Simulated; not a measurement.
Sr$_{2}$PdO$_{3}$: reading a single point

```xyz
6
Lattice="-2.0174 1.7916 6.5038 2.0174 -1.7916 6.5038 2.0174 1.7916 -6.5038" Properties=species:S:1:pos:R:3 pbc="T T T"
O     2.0174    0.0000    0.0000
Pd    0.0000    0.0000    0.0000
O     0.0000    0.0000    2.0942
O     0.0000    0.0000   10.9134
Sr    0.0000    0.0000    4.5917
Sr    0.0000    0.0000    8.4159
```

The numbers come from plane-wave PAW DFT: PBEsol, no spin polarisation, 420 eV, 8×8×8 Γ-centred k points, gaussian occupations (width 0.0629 eV). Nothing was relaxed.

What does the stress say?

The pressure is -6.7 GPa (compression positive), so with the atoms held at these fractions the cell would first shrink. The principal stresses -8.9, -6.7, -4.4 GPa differ, so its shape would change too.

Which atom feels the largest force, and which way?

The largest is on O4 (and as large on other atoms): 0.44 eV/Å, components (0.00, 0.00, 0.44). It makes 0° with the line to a nearest neighbour, Pd2 at 2.09 Å, pointing towards it.

What do density and ELF say about some of the short contacts?

O–Pd at 2.02 Å: least valence density 0.72 e/Å³ and ELF 0.20 there. Sr–O at 2.50 Å: least valence density 0.24 e/Å³ and ELF 0.09 there, a closed-shell (ionic or weak) contact. These are pseudo-fields; inside the PAW spheres they differ from the all-electron ones.

Metal or insulator? Give the gap.

The gap is 0.05 eV, indirect (the least direct gap found is 0.45 eV). A semilocal functional usually gives too small a gap.

What is the formation energy?

-2.12 eV an atom against the elements' usual phases (free molecules for gases, crystals otherwise, with no correction for O₂ or N₂), so it is bound against them; other compounds may still compete. Relaxing would lower it.

Origin: a database entry at a rescaled volume. Caveats: the gap is not wide against the smearing.

Timing: the run behind this (6 atoms in its input) took 57 s of wall time on one thread (processor not recorded). The program was a development build.
